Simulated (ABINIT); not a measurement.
CuO (Tenorite):

```
CELL_PARAMETERS angstrom
2.34465 -1.71340 0.00000
2.34465 1.71340 0.00000
-0.86055 0.00000 5.05944
ATOMIC_POSITIONS crystal
Cu 0.49680 0.00320 0.50000
Cu 0.00320 0.49680 0.00000
O 0.40560 0.57140 0.75370
O 0.57140 0.40560 0.25370
```

Base run:

- Program: ABINIT 10.8.3 (patched build)
- Functional: LDA
- Potentials or basis: PseudoDojo NC SR LDA v0.4.1 standard
- Cutoff: 1252 eV
- k mesh: 8 × 8 × 4
- Occupations: fermi-dirac, width 0.05 eV
- Spin: no spin polarisation

Its results: band gap on the k mesh none (metal or under the smearing width); pressure -9.7 GPa; largest force 0.810 eV/Å.

Problem. The run is repeated on the same cell with these changes: functional from LDA to PBEsol; potentials or basis from PseudoDojo NC SR LDA v0.4.1 standard to PseudoDojo NC SR PBEsol v0.4.1 standard. What comes out?

Solution. Band gap on the k mesh none (metal or under the smearing width); pressure -2.9 GPa; largest force 0.771 eV/Å.

Caveats: the run has no spin polarisation; semilocal functionals often make such compounds metallic where correlation or magnetic order opens a gap, which also shifts bond lengths.

Wall time of the runs with 4 atoms in the input: PBEsol single point, 68 s on 4 MPI ranks of Intel Xeon 6975P-C (Granite Rapids); LDA single point, 6.6 min on one thread of Arm Neoverse V1. Launch command of the longer: `abinit run.abi > log 2>&1`. Each time covers all that its run computed. The hosts were shared with other jobs.
